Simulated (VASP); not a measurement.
# TiS (P-6m2) in VASP: a series of runs

The runs below take TiS through relaxation of cell and atoms, with PBEsol.

Program: VASP 6.6.1. These are calculated values, not measurements. Logs are shortened: lines on timing, memory, paths and dates and some standing lists are left out, and cuts for length are marked.

## Step 1: Starting point

It takes space group P-6m2 (No. 187, hexagonal). Conventional cell: a = 3.267 Å, b = 3.267 Å, c = 3.217 Å, α = 90.00°, β = 90.00°, γ = 120.00°. Ti (site symmetry -6m2) has 6 S at 2.48 Å as nearest neighbours. S (site symmetry -6m2) is surrounded by 6 Ti at 2.48 Å.

The cell comes from a database or a generator and needn't be the stable form of this composition.

## Step 2: Relaxation of cell and atoms, PBEsol, target pressure 10 GPa, at which the enthalpy is minimised

INCAR

```
SYSTEM = TiS
PREC = Accurate
ENCUT = 600
EDIFF = 1E-6
ISMEAR = -1
SIGMA = 0.05
LREAL = .FALSE.
LASPH = .TRUE.
NELM = 80
ALGO = Normal
ISIF = 3
LWAVE = .FALSE.
LCHARG = .FALSE.
GGA = PS
IBRION = 2
NSW = 60
EDIFFG = -0.005
PSTRESS = 100
```

KPOINTS

```
Automatic mesh
0
G
  9 9 8
  0 0 0
```

POSCAR

```
TiS
1.0
    3.2671707815      0.0000000000      0.0000000000
   -1.6335853908      2.8294528953      0.0000000000
    0.0000000000      0.0000000000      3.2170621100
Ti S
1 1
Direct
    0.6666666667      0.3333333333      0.0000000000
    0.0000000000      0.0000000000      0.5000000000
```

Potentials or basis: VASP PAW PBE potentials, release 64 (Ti_sv, S).

Run with:

```bash
$ cat potpaw_PBE.64/Ti_sv/POTCAR potpaw_PBE.64/S/POTCAR > POTCAR
$ mpirun -np 1 vasp_std > vasp.out
```

OUTCAR:

```text
SYSTEM = TiS
   PREC = Accurate
   ENCUT = 600
   EDIFF = 1E-6
   ISMEAR = -1
   LREAL = .FALSE.
   LASPH = .TRUE.
   NELM = 80
   ISIF = 3
   GGA = PS
   IBRION = 2
   NSW = 60
   EDIFFG = -0.005
   PSTRESS = 100

 ion  position               nearest neighbor table
   1  0.667  0.333  0.000-   2 2.48   2 2.48   2 2.48   2 2.48   2 2.48   2 2.48
   2  0.000  0.000  0.500-   1 2.48   1 2.48   1 2.48   1 2.48   1 2.48   1 2.48

  LATTYP: Found a hexagonal cell.
 ALAT       =     3.2671707815
 C/A-ratio  =     0.9846629776

  Lattice vectors:

 A1 = (   3.2671707815,   0.0000000000,   0.0000000000)
 A2 = (  -1.6335853908,   2.8294528953,   0.0000000000)
 A3 = (   0.0000000000,   0.0000000000,   3.2170621100)

Analysis of symmetry for initial positions (statically):
=====================================================================
 Subroutine PRICEL returns:
 Original cell was already a primitive cell.

 Routine SETGRP: Setting up the symmetry group for a
 hexagonal supercell.

 Subroutine GETGRP returns: Found 12 space group operations
 (whereof 12 operations were pure point group operations)
 out of a pool of 24 trial point group operations.

The static configuration has the point symmetry D_3h.

Analysis of symmetry for dynamics (positions and initial velocities):
=====================================================================
 Subroutine PRICEL returns:
 Original cell was already a primitive cell.

 Routine SETGRP: Setting up the symmetry group for a
 hexagonal supercell.

 Subroutine GETGRP returns: Found 12 space group operations
 (whereof 12 operations were pure point group operations)
 out of a pool of 24 trial point group operations.

The dynamic configuration has the point symmetry D_3h.

 Subroutine INISYM returns: Found 12 space group operations
 (whereof 12 operations are pure point group operations),
 and found     1 'primitive' translations

----------------------------------------------------------------------------------------

                                     Primitive cell

  volume of cell :      29.7395

  direct lattice vectors                    reciprocal lattice vectors
     3.267170781  0.000000000  0.000000000     0.306075215  0.176712608  0.000000000
    -1.633585391  2.829452895  0.000000000     0.000000000  0.353425216  0.000000000
     0.000000000  0.000000000  3.217062110     0.000000000  0.000000000  0.310842615

  length of vectors
     3.267170781  3.267170782  3.217062110     0.353425216  0.353425216  0.310842615

  position of ions in fractional coordinates (direct lattice)
     0.666666667  0.333333333  0.000000000
     0.000000000  0.000000000  0.500000000

  ion indices of the primitive-cell ions
   primitive index   ion index
                 1           1
                 2           2

----------------------------------------------------------------------------------------

 KPOINTS: Automatic mesh

Automatic generation of k-mesh.
 Grid dimensions read from file:
 generate k-points for:    9    9    8

 Generating k-lattice:

  Cartesian coordinates                     Fractional coordinates (reciprocal lattice)
     0.034008357  0.019634734  0.000000000     0.111111111 -0.000000000  0.000000000
     0.000000000  0.039269468  0.000000000     0.000000000  0.111111111  0.000000000
     0.000000000  0.000000000  0.038855327     0.000000000  0.000000000  0.125000000

  Length of vectors
     0.039269468  0.039269468  0.038855327

  Shift w.r.t. Gamma in fractional coordinates (k-lattice)
     0.000000000  0.000000000  0.000000000

 Subroutine IBZKPT returns following result:
 ===========================================

 Found     60 irreducible k-points:

 Following reciprocal coordinates:
            Coordinates               Weight
  0.000000  0.000000  0.000000      1.000000
  0.111111  0.000000  0.000000      6.000000
  0.222222  0.000000  0.000000      6.000000
  0.333333  0.000000  0.000000      6.000000
  0.444444  0.000000  0.000000      6.000000
  0.111111  0.111111  0.000000      6.000000
[... 16 lines left out ...]
  0.333333  0.222222  0.125000     24.000000
  0.333333  0.333333  0.125000      4.000000
 [... further k-points ...]
   k-points           NKPTS =     60   k-points in BZ     NKDIM =     60   number of bands    NBANDS=     13
   number of dos      NEDOS =    301   number of ions     NIONS =      2
   total plane-waves  NPLWV =  21952
   dimension x,y,z NGX =    28 NGY =   28 NGZ =   28
   dimension x,y,z NGXF=    56 NGYF=   56 NGZF=   56
   ions per type =               1   1
   NGX,Y,Z   is equivalent  to a cutoff of  14.25, 14.25, 14.47 a.u.
   NGXF,Y,Z  is equivalent  to a cutoff of  28.49, 28.49, 28.94 a.u.
 SYSTEM =  TiS
   PREC   = accura    normal or accurate (medium, high low for compatibility)
   ISTART =      0    job   : 0-new  1-cont  2-samecut
   ICHARG =      2    charge: 1-file 2-atom 10-const
   ISPIN  =      1    spin polarized calculation?
   LNONCOLLINEAR =      F non collinear calculations
   LSORBIT =      F    spin-orbit coupling
   LASPH  =      T    aspherical Exc in radial PAW
   ENCUT  =  600.0 eV  44.10 Ry    6.64 a.u.   6.53  6.53  6.43*2*pi/ulx,y,z
   NELM   =     80;   NELMIN=  2; NELMDL= -5     # of ELM steps
   EDIFF  = 0.1E-05   stopping-criterion for ELM
   LREAL  =      F    real-space projection
   EDIFFG = -.5E-02   stopping-criterion for IOM
   NSW    =     60    number of steps for IOM
   IBRION =      2    ionic relax: 0-MD 1-quasi-New 2-CG
   NFREE  =      1    steps in history (QN), initial steepest desc. (CG)
   ISIF   =      3    stress and relaxation
   ISYM   =      2    0-nonsym 1-usesym 2-fastsym
   POTIM  = 0.5000    time-step for ionic-motion
   TEBEG  =    0.0;   TEEND  =   0.0 temperature during run
   PSTRESS=  100.0 pullay stress
   NELECT =      18.0000    total number of electrons
   NUPDOWN=      -1.0000    fix difference up-down
   EMIN   =  10.00;   EMAX   =-10.00  energy-range for DOS
   EFERMI =   0.00;   METHOD = LEGACY
   ISMEAR =    -1;   SIGMA  =   0.05  broadening in eV -4-tet -1-fermi 0-gaus
   EFERMI_NEDOS =   21; number of points for ismear=-14 and -15
   IALGO  =     38    algorithm
   IMIX   =      4    mixing-type and parameters
     AMIX     =   0.40;   BMIX     =  1.00
     AMIX_MAG =   1.60;   BMIX_MAG =  1.00
  volume/ion in A,a.u.               =      14.87       100.35
  Fermi-wavevector in a.u.,A,eV,Ry     =   1.384802  2.616897 26.091582  1.917677
  Thomas-Fermi vector in A             =   2.509272
   LORBIT       =      0    0 simple, 1 ext, 2 COOP (PROOUT), +10 PAW based schemes
   GGA     = PS    functional components
   LHFCALC =     F    Hartree Fock is set to
   AEXX    =    0.0000 exact exchange contribution
   IVDW    =     0    specifies the selected vdW correction
   LEPSILON=     F    determine dielectric tensor
   LRPA    =     F    only Hartree local field effects (RPA)
 conjugate gradient relaxation of ions
 non-spin polarized calculation
  energy-cutoff  :      600.00
  volume of cell :       29.74
 maximum number of plane-waves:      1021
 NGX is ok and might be reduce to    28
   NGX = 13   NGY = 13   NGZ = 13

--------------------------------------- Ionic step        1  -------------------------------------------

 number of electron      18.0000001 magnetization

 Free energy of the ion-electron system (eV)
  ---------------------------------------------------
  ext. energy  EPLUGINS =         0.00000000
  ---------------------------------------------------
  free energy    TOTEN  =       -15.96628692 eV

  energy without entropy =      -15.96346479  energy(sigma->0) =      -15.96487585

 E-fermi :   9.7286     XC(G=0): -11.8799

 val. band max:        9.6760852280   @ k =   0.0000   0.0000   0.5000
 cond. band min:       9.7646441914   @ k =   0.3333   0.3333   0.0000
 fundamental gap:      0.0885589634
 Fermi energy:         9.7286016752

 k-point     1 :       0.0000    0.0000    0.0000
  band No.  band energies     occupation
      1     -47.2742      2.00000
      2     -23.6991      2.00000
      3     -23.5196      2.00000
      4     -23.5196      2.00000
      5      -5.9895      2.00000
      6       6.5940      2.00000
      7       6.5940      2.00000
      8       7.0187      2.00000
      9       7.5814      2.00000
     10      11.0236      0.00000
     11      11.0236      0.00000
     12      12.3647      0.00000
     13      12.3647      0.00000
[... 353 lines left out ...]
 k-point    24 :       0.3333    0.3333    0.1250
  band No.  band energies     occupation
      1     -47.2472      2.00000
      2     -23.6904      2.00000
      3     -23.6742      2.00000
      4     -23.6455      2.00000
      5      -3.9743      2.00000
      6       3.4158      2.00000
      7       3.7581      2.00000
      8       5.5775      2.00000
      9       9.5391      1.95585
     10      10.8310      0.00000
     11      10.9724      0.00000
     12      11.3359      0.00000
     13      13.7555      0.00000

 [... further k-points ...]

------------------------ aborting loop because EDIFF is reached ----------------------------------------

  FORCE on cell =-STRESS in cart. coord.  units (eV):
  Direction    XX          YY          ZZ          XY          YZ          ZX
  --------------------------------------------------------------------------------------
  -------------------------------------------------------------------------------------
  Total       -0.9437449     -0.9437449     -1.0864983      0.0000000     -0.0000000      0.0000000
  in kB      -50.8430308    -50.8430308    -58.5336897      0.0000000     -0.0000000      0.0000000
  external PRESSURE =    -153.4065837 kB  Pullay stress =     100.0000000 kB
[... 93 lines left out ...]
  FREE ENERGIE OF THE ION-ELECTRON SYSTEM (eV)
  ---------------------------------------------------
  free  energy   TOTEN  =       -15.9427858385 eV

  energy  without entropy=      -15.9401257396  energy(sigma->0) =      -15.94145579

  enthalpy is  TOTEN    =       -14.2443592814 eV   P V=        1.6984265571

[... ionic steps 4 to 7 ...]

--------------------------------------- Ionic step        8  -------------------------------------------

 number of electron      17.9999999 magnetization

------------------------ aborting loop because EDIFF is reached ----------------------------------------

  FORCE on cell =-STRESS in cart. coord.  units (eV):
  Direction    XX          YY          ZZ          XY          YZ          ZX
  --------------------------------------------------------------------------------------
  -------------------------------------------------------------------------------------
  Total        1.7314855      1.7314855      1.7323157     -0.0000000     -0.0000000     -0.0000000
  in kB      102.6274128    102.6274128    102.6766187     -0.0000000     -0.0000000     -0.0000000
  external PRESSURE =       2.6438147 kB  Pullay stress =     100.0000000 kB
[... 61 lines left out ...]
  enthalpy is  TOTEN    =       -14.2472478926 eV   P V=        1.6921879576

--------------------------------------- Ionic step       10  -------------------------------------------

 number of electron      17.9999999 magnetization

 Free energy of the ion-electron system (eV)
  ---------------------------------------------------
  ext. energy  EPLUGINS =         0.00000000
  ---------------------------------------------------
  free energy    TOTEN  =       -15.93656731 eV

  energy without entropy =      -15.93371658  energy(sigma->0) =      -15.93514194

 E-fermi :  10.9217     XC(G=0): -12.3581

 val. band max:       10.8576041801   @ k =   0.0000   0.0000   0.5000
 cond. band min:      11.0173905574   @ k =   0.1111   0.0000   0.3750
 fundamental gap:      0.1597863773
 Fermi energy:        10.9217365065

 k-point     1 :       0.0000    0.0000    0.0000
  band No.  band energies     occupation
      1     -45.8487      2.00000
      2     -22.2974      2.00000
      3     -22.0756      2.00000
      4     -22.0756      2.00000
      5      -5.3201      2.00000
      6       7.7663      2.00000
      7       7.7663      2.00000
      8       8.1577      2.00000
      9       8.4410      2.00000
     10      12.4064      0.00000
     11      12.4064      0.00000
     12      13.9791      0.00000
     13      13.9791      0.00000
[... 353 lines left out ...]
 k-point    24 :       0.3333    0.3333    0.1250
  band No.  band energies     occupation
      1     -45.8047      2.00000
      2     -22.3090      2.00000
      3     -22.2784      2.00000
      4     -22.2634      2.00000
      5      -2.9015      2.00000
      6       4.2640      2.00000
      7       4.5663      2.00000
      8       6.4998      2.00000
      9      10.6463      1.99193
     10      12.2135      0.00000
     11      12.4656      0.00000
     12      12.7543      0.00000
     13      15.6418      0.00000

 [... further k-points ...]

------------------------ aborting loop because EDIFF is reached ----------------------------------------

  FORCE on cell =-STRESS in cart. coord.  units (eV):
  Direction    XX          YY          ZZ          XY          YZ          ZX
  --------------------------------------------------------------------------------------
  -------------------------------------------------------------------------------------
  Total        1.6924120      1.6924120      1.6811224     -0.0000000     -0.0000000      0.0000000
  in kB      100.1859228    100.1859228     99.5176076     -0.0000000     -0.0000000      0.0000000
  external PRESSURE =      -0.0368489 kB  Pullay stress =     100.0000000 kB
[... 17 lines left out ...]
  FREE ENERGIE OF THE ION-ELECTRON SYSTEM (eV)
  ---------------------------------------------------
  free  energy   TOTEN  =       -15.9365673053 eV

  energy  without entropy=      -15.9337165776  energy(sigma->0) =      -15.93514194

  enthalpy is  TOTEN    =       -14.2472960193 eV   P V=        1.6892712860

 reached required accuracy - stopping structural energy minimisation
```

Wall time 1.8 min (1 thread of Intel Xeon Platinum 8559C (Emerald Rapids), shared host); peak memory 0.18 GiB.

What came out:

```yaml
Free_energy: -15.9366 eV
Relaxed_volume: 13.53 Å³/atom
Relaxed_cell: a = 3.152 Å, b = 3.152 Å, c = 3.146 Å, α = 90.00°, β = 90.00°, γ = 120.00°
Space_group_after_relaxing_to_0.05_Å: P-6m2 (No. 187)
Energy_change_on_relaxing_the_enthalpy_is_what_falls: +14.9 meV/atom
Ionic_steps: 10
Pressure_after_relaxing: 10.0 GPa
Band_gap_on_the_k_mesh: none (metal or under the smearing width)
```

Step by step:
| step | energy change (eV) | largest force (eV/Å) | pressure (GPa) | volume (Å³) |
| --- | --- | --- | --- | --- |
| 1 | 0.0000 | 0.0000 | -5.34 | 29.74 |
| 2 | 0.4975 | 0.0000 | 41.24 | 24.02 |
| 3 | 0.0235 | 0.0000 | 9.47 | 27.21 |
| 4 | 0.0270 | 0.0000 | 9.80 | 27.15 |
| 5 | 0.0302 | 0.0000 | 10.18 | 27.10 |
| 6 | 0.0311 | 0.0000 | 10.27 | 27.04 |
| 7 | 0.0318 | 0.0000 | 10.20 | 27.03 |
| 8 | 0.0319 | 0.0000 | 10.26 | 27.03 |
| 9 | 0.0269 | 0.0000 | 9.69 | 27.11 |
| 10 | 0.0297 | 0.0000 | 10.00 | 27.07 |

Final structure:
```yaml
crystal:
  lattice:
    - [3.15191, 0.00000, 0.00000]
    - [-1.57595, 2.72963, 0.00000]
    - [0.00000, 0.00000, 3.14581]
  atoms:
    - { symbol: Ti, position: [0.66667, 0.33333, 0.00000] }
    - { symbol: S, position: [0.00000, 0.00000, 0.50000] }
```

Caveat: the cell is relaxed towards a set pressure, so the enthalpy falls and the energy may rise; the PAW data sets were made with another functional, which shifts forces and pressure a little.

## Step 3: Relaxation of cell and atoms, PBEsol, target pressure 20 GPa, at which the enthalpy is minimised

Changes to INCAR since step 2:

```diff
@@ -17,2 +17,2 @@
 EDIFFG = -0.005
-PSTRESS = 100
+PSTRESS = 200
```

KPOINTS is that of step 2.

POSCAR is that of step 2.

Potentials or basis: VASP PAW PBE potentials, release 64 (Ti_sv, S).

Run with:

```bash
$ cat potpaw_PBE.64/Ti_sv/POTCAR potpaw_PBE.64/S/POTCAR > POTCAR
$ mpirun -np 1 vasp_std > vasp.out
```

Run time: 2 min. Hardware: 1 thread of Intel Xeon Platinum 8559C (Emerald Rapids), shared host; peak memory 0.19 GiB.

Results (log left out):

```yaml
Free_energy: -15.8220 eV
Relaxed_volume: 12.91 Å³/atom
Relaxed_cell: a = 3.094 Å, b = 3.094 Å, c = 3.116 Å, α = 90.00°, β = 90.00°, γ = 120.00°
Space_group_after_relaxing_to_0.05_Å: P-6m2 (No. 187)
Energy_change_on_relaxing_the_enthalpy_is_what_falls: +72.2 meV/atom
Ionic_steps: 11
Pressure_after_relaxing: 20.0 GPa
Band_gap_on_the_k_mesh: none (metal or under the smearing width)
```

Step by step:
| step | energy change (eV) | largest force (eV/Å) | pressure (GPa) | volume (Å³) |
| --- | --- | --- | --- | --- |
| 1 | 0.0000 | 0.0000 | -5.34 | 29.74 |
| 2 | 1.9124 | 0.0000 | 102.68 | 20.72 |
| 3 | 0.1110 | 0.0000 | 17.75 | 26.17 |
| 4 | 0.1333 | 0.0000 | 19.42 | 25.98 |
| 5 | 0.1422 | 0.0000 | 20.13 | 25.90 |
| 6 | 0.1455 | 0.0000 | 20.27 | 25.82 |
| 7 | 0.1474 | 0.0000 | 20.15 | 25.80 |
| 8 | 0.1477 | 0.0000 | 20.26 | 25.80 |
| 9 | 0.1389 | 0.0000 | 19.64 | 25.87 |
| 10 | 0.1445 | 0.0000 | 20.00 | 25.83 |
| 11 | 0.1443 | 0.0000 | 20.02 | 25.83 |

Final structure:
```
CELL_PARAMETERS angstrom
3.09360 0.00000 0.00000
-1.54680 2.67913 0.00000
0.00000 0.00000 3.11616
ATOMIC_POSITIONS crystal
Ti 0.66667 0.33333 0.00000
S 0.00000 0.00000 0.50000
```

Levels at points of the mesh, in eV from the Fermi level:
| k point | band 7 | band 8 | band 9 | band 10 | band 11 | band 12 |
| --- | --- | --- | --- | --- | --- | --- |
| (0.00, 0.00, 0.00) | -3.14 | -2.81 | -2.67 | 1.58 | 1.58 | 3.27 |
| (0.00, 0.00, 0.50) | -2.54 | -2.54 | -0.07 | -0.07 | 1.96 | 2.27 |

Caveat: the cell is relaxed towards a set pressure, so the enthalpy falls and the energy may rise; the PAW data sets were made with another functional, which shifts forces and pressure a little.
